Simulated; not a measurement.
**NaMgSO₄F, one structure, two calculations**

Cell: a computed structure from the Materials Project (it need not be an observed phase).

```
Na Mg S O F
1.0
     3.38631   -4.32147    0.00000
     3.38631    4.32147    0.00000
    -2.91579    0.00000    6.56849
Na Mg S O F
2 2 2 8 2
Direct
  0.66925 0.33075 0.25000
  0.33075 0.66925 0.75000
  0.00000 0.00000 0.00000
  0.00000 0.00000 0.50000
  0.32156 0.67844 0.25000
  0.67844 0.32156 0.75000
  0.31692 0.87163 0.13591
  0.12837 0.68308 0.36409
  0.68308 0.12837 0.86409
  0.87163 0.31692 0.63591
  0.25460 0.40679 0.10439
  0.59321 0.74540 0.39561
  0.74540 0.59321 0.89562
  0.40679 0.25460 0.60438
  0.92217 0.07783 0.25000
  0.07783 0.92217 0.75000
```

Atoms are numbered from 1 in the order listed; like atoms form one site, named after its first atom.

First run. Method: Kohn–Sham DFT, PBE, plane waves and PAW, scalar-relativistic, 420 eV cutoff, Γ-centred 4×4×3 k-points, Fermi–Dirac smearing 0.02 eV.

```
site  atom  V_zz (10²¹ V/m²)     η
  Na     1             -1.51  0.63
  Mg     3             -2.46  0.42
   S     5              0.48  0.34
  O7     7             14.16  0.04
 O11    11             14.17  0.03
   F    15              4.93  0.56
```

Second run. The same atoms and settings, except that the functional is r2SCAN and the cutoff is 500 eV.

Q: Given the first result, estimate the second.

A: 

```json
{"site": "Na", "atom": "1", "V_zz": "-1.56", "η": "0.66", "change of V_zz": "-0.05"}
{"site": "Mg", "atom": "3", "V_zz": "-2.51", "η": "0.41", "change of V_zz": "-0.05"}
{"site": "S", "atom": "5", "V_zz": "0.48", "η": "0.42", "change of V_zz": "0.00"}
{"site": "O7", "atom": "7", "V_zz": "14.62", "η": "0.03", "change of V_zz": "+0.46"}
{"site": "O11", "atom": "11", "V_zz": "14.61", "η": "0.03", "change of V_zz": "+0.44"}
{"site": "F", "atom": "15", "V_zz": "4.76", "η": "0.53", "change of V_zz": "-0.17"}
```

The largest change of V_zz is on O7, from 14.16 to 14.62. In per cent, |V_zz| changes by +3 on Na, +2 on Mg, +3 on O, -3 on F (all sites that start above 0.5).

For the first run: The largest force is 0.3 eV/Å, so the atoms aren't at the calculated equilibrium and relaxing them would move these values.
For the second run: The largest force is 0.4 eV/Å, so the atoms aren't at the calculated equilibrium and relaxing them would move these values.

Run times: of two timed runs behind this (inputs of 16 atoms), the shorter took 23 s of wall time and the longer 46 s, on one thread of Arm Neoverse V1. Launch command: `dft run input.yaml --threads 1 --pin off --max-ram 2560MiB --backend cpu --events-out ev --progress --plain --runs-dir out`. The hosts were shared, and the program was a development build.
